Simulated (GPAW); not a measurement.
Crystal: TePtSe.

```
Pt Te Se
1.0
     3.90767    0.00000    0.00000
    -1.95383    3.38414    0.00000
     0.00000    0.00000    5.34241
Pt Te Se
1 1 1
Cartesian
  0.0000 2.2561 5.3023
  0.0000 0.0000 1.3496
  1.9538 1.1280 4.0330
```

The cell comes from a database or a generator and needn't be the stable form of this composition.

Program: GPAW 26.7.0. Alike in all runs: no spin polarisation; cell as given; smearing fermi-dirac 0.05 eV.

Order these runs on this cell by their pressure, lowest first.
A. level PBEsol; potentials or basis PAW data sets generated in the run's folder for this functional, pw; k mesh 8 × 8 × 5; cutoff (eV) 600; maxiter 150
B. level LDA; potentials or basis the program's PAW data sets (release 1.2.1) made for this functional, pw; k mesh 6 × 6 × 4; cutoff (eV) 450; maxiter 120; convergence default
C. level r2SCAN; potentials or basis GPAW PAW data sets (gpaw-data 1.2.1), pw; k mesh 6 × 6 × 4; cutoff (eV) 600; maxiter 150; band path GMKGALHA,LM,KH; band points 80

B (-5.4 GPa), A (-2.8 GPa), C (-0.3 GPa).

Caveats: the cutoff is short for stress and forces, so pressures can be off by a GPa or more (some runs); the PAW data sets were made with another functional, which shifts forces and pressure a little (some runs).

Not every run made on this cell is shown here.

Wall-clock times with 3 atoms in the input: LDA single point, 13 s; PBEsol single point, 47 s; r2SCAN band structure, 4.1 min. They ran on one thread of Arm Neoverse V2. This isn't a like-for-like benchmark. The hosts were shared with other jobs, which can slow a run.
